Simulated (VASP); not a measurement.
The system is YSi.

```
Y Si
1.0
     2.11632   -5.22767    0.00000
     2.11632    5.22767    0.00000
     0.00000    0.00000    3.80795
Y Si
2 2
Cartesian
  2.1163 3.7599 2.8560
  2.1163 -3.7599 0.9520
  2.1163 0.7969 2.8560
  2.1163 -0.7969 0.9520
```

The cell is a database's computed one.

Base run:

* Program: VASP 6.6.1
* Functional: PBEsol
* Potentials or basis: VASP PAW PBE potentials, release 64 (Y_sv, Si)
* Cutoff: 700 eV
* k mesh: 10 × 10 × 12
* Occupations: gaussian, width 0.1 eV
* Spin: no spin polarisation

Its results: band gap on the k mesh none (metal or under the smearing width); pressure 0.0 GPa; largest force 0.004 eV/Å.

After a change of settings the same cell gave: band gap on the k mesh none (metal or under the smearing width); pressure 3.0 GPa; largest force 0.067 eV/Å. Which change was it?
A. functional from PBEsol to r2SCAN; cutoff from 700 eV to 520 eV
B. cutoff from 700 eV to 520 eV; k mesh from 10 × 10 × 12 to 16 × 16 × 16
C. cutoff from 700 eV to 520 eV; occupations from gaussian, width 0.1 eV to gaussian, width 0.5 eV
D. cutoff from 700 eV to 900 eV

A.

Caveats: the PAW data sets were made with another functional, which shifts forces and pressure a little.

Wall times with 4 atoms in the input: PBEsol single point (4 runs), 7.4 to 23 min each; r2SCAN single point, 37 min. They ran on one MPI rank of Intel Xeon Platinum 8375C (Ice Lake). Launch command: `mpirun -np 1 vasp_std > vasp.out`. This isn't a like-for-like benchmark. The hosts were shared with other jobs.
